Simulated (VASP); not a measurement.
A run of VASP 6.6.1:

File INCAR:

```
SYSTEM = GaP
PREC = Accurate
ENCUT = 520
EDIFF = 1E-6
ISMEAR = 0
SIGMA = 0.02
LREAL = .FALSE.
LASPH = .TRUE.
NELM = 100
ALGO = Fast
ISIF = 2
LWAVE = .FALSE.
LCHARG = .TRUE.
LELF = .TRUE.
LVHAR = .TRUE.
NBANDS = 26
```

The input KPOINTS:

```
regular mesh
0
G
  9 9 4
  0 0 0
```

Contents of POSCAR:

```
GaP
1.0
    3.8417188846      0.0000000000      0.0000000000
   -1.9208594423      3.3270261483      0.0000000000
    0.0000000000      0.0000000000      6.3329327300
Ga P
2 2
Direct
    0.6666666667      0.3333333333      0.4999874169
    0.3333333333      0.6666666667     -0.0000125831
    0.6666666667      0.3333333333      0.8740125831
    0.3333333333      0.6666666667      0.3740125831
```

Potentials or basis: VASP PAW LDA potentials, release 64 (Ga_d, P).

Launch:

```sh
$ cat potpaw_LDA.64/Ga_d/POTCAR potpaw_LDA.64/P/POTCAR > POTCAR
$ mpirun -np 1 vasp_std > vasp.out
```

Hardware: 1 thread of Intel(R) Xeon(R) Platinum 8375C CPU @ 2.90GHz (Ice Lake), with other jobs on the host.

Problem. Estimate the wall time of this run.

Solution. Run time: 77 s on 1 thread of Intel(R) Xeon(R) Platinum 8375C CPU @ 2.90GHz (Ice Lake), on a shared host, peak memory 0.2 GiB. Counts: scf iterations 14, k points 36.
